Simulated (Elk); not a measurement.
**Mg in Elk: convergence with k mesh**

Mg:

```xyz
1
Lattice="0.0000 2.2443 2.2443 2.2443 0.0000 2.2443 2.2443 2.2443 0.0000" Properties=species:S:1:pos:R:3 pbc="T T T"
Mg    0.0000    0.0000    0.0000
```

This isn't the form of Mg at room conditions, which is hcp.

| Quantity | Value |
| --- | --- |
| Program | Elk 11.2.3 (patched build) |
| Task | convergence study |
| Functional | PBE |
| Potentials or basis | APW+lo |
| rgkmax | 8 |
| k mesh | 2 × 2 × 2 |
| Occupations | fermi-dirac, width 0.05 eV |
| Spin | no spin polarisation |

These are the settings of the first run; the series varies k mesh, with any setting tied to it.

Hardware: 4 threads of Arm Neoverse V2, with other jobs on the host.

```csv
k mesh,"energy less the tightest run, at zero smearing (meV/atom)",SCF cycles,CPU time (s),peak memory (GiB)
2 × 2 × 2,1053.00,13,1.5,0.06
4 × 4 × 4,-147.53,13,2,0.06
5 × 5 × 5,35.06,13,2.2,0.06
6 × 6 × 6,74.11,13,2.9,0.06
8 × 8 × 8,5.88,13,4.2,0.06
10 × 10 × 10,3.53,13,6.1,0.06
12 × 12 × 12,8.60,13,8.7,0.07
14 × 14 × 14,0.00,13,12,0.07
```

Not settled before the last step: the energy (to 1 meV/atom). Meshes of other sizes hit other points, so gaps and Fermi surfaces needn't settle smoothly. The tightest run that finished is the yardstick and may itself not be fully converged.
